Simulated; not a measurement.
Crystal: TaF3.

```
CELL_PARAMETERS angstrom
3.90120 0.00000 0.00000
0.00000 3.90120 0.00000
0.00000 0.00000 3.90120
ATOMIC_POSITIONS crystal
Ta 0.00000 0.00000 0.00000
F 0.00000 0.00000 0.50000
F 0.00000 0.50000 0.00000
F 0.50000 0.00000 0.00000
```

| Item | Value |
| --- | --- |
| Program | unnamed code |
| Task | relaxation of cell and atoms |
| Functional | PBEsol |
| Dispersion | D3(BJ) |
| Potentials or basis | built-in PAW |
| Cutoff | 420 eV (not typed: the program's choice for these potentials) |
| k mesh | 7 × 7 × 7 |
| Occupations | fermi-dirac, width 0.05 eV |
| Spin | no spin polarisation |

At the start: volume 14.84 Å³/atom.

Question: Where does the relaxation end?

Answer: It ends after 8 steps and the volume is 16.80 Å³/atom (+13.2 %); space group Pm-3m (No. 221, to 0.05 Å).

The path:
```csv
step,energy change (eV),largest force (eV/Å),volume (Å³)
1,0.0000,0.0000,59.37
2,-0.3638,0.0000,65.67
3,-0.3653,0.0000,66.33
4,-0.3650,0.0000,66.42
5,-0.4195,0.0000,66.42
6,-0.4204,0.0000,67.10
7,-0.4201,0.0000,67.20
8,-0.4236,0.0000,67.20
```

Final structure:
```
CELL_PARAMETERS angstrom
4.06560 0.00000 0.00000
0.00000 4.06560 0.00000
0.00000 0.00000 4.06560
ATOMIC_POSITIONS crystal
Ta 0.00000 0.00000 0.00000
F 0.00000 0.00000 0.50000
F 0.00000 0.50000 0.00000
F 0.50000 0.00000 0.00000
```

Caveat: the plane-wave basis is chosen anew once the cell has moved, so the energies of steps on either side of that aren't comparable; the pressure holds a Pulay correction of +0.6 GPa for the finite cutoff; pairwise dispersion overbinds metals, which lowers pressure and volume; the PAW data sets come from PBE, with cores solved anew for the run's functional, which leaves a small shift of forces and pressure.

Run time: the PBEsol+D3(BJ) cell relaxation behind this (4 atoms in its input) needed 10 s (wall time) on 2 threads of Arm Neoverse V1, with a peak memory of 0.33 GiB. Command: `dft run input.yaml --threads 2 --pin off --max-ram 5632MiB --backend cpu --events-out ev --progress --plain --runs-dir out`. The host was shared, so the time is rough. The program was a development build.
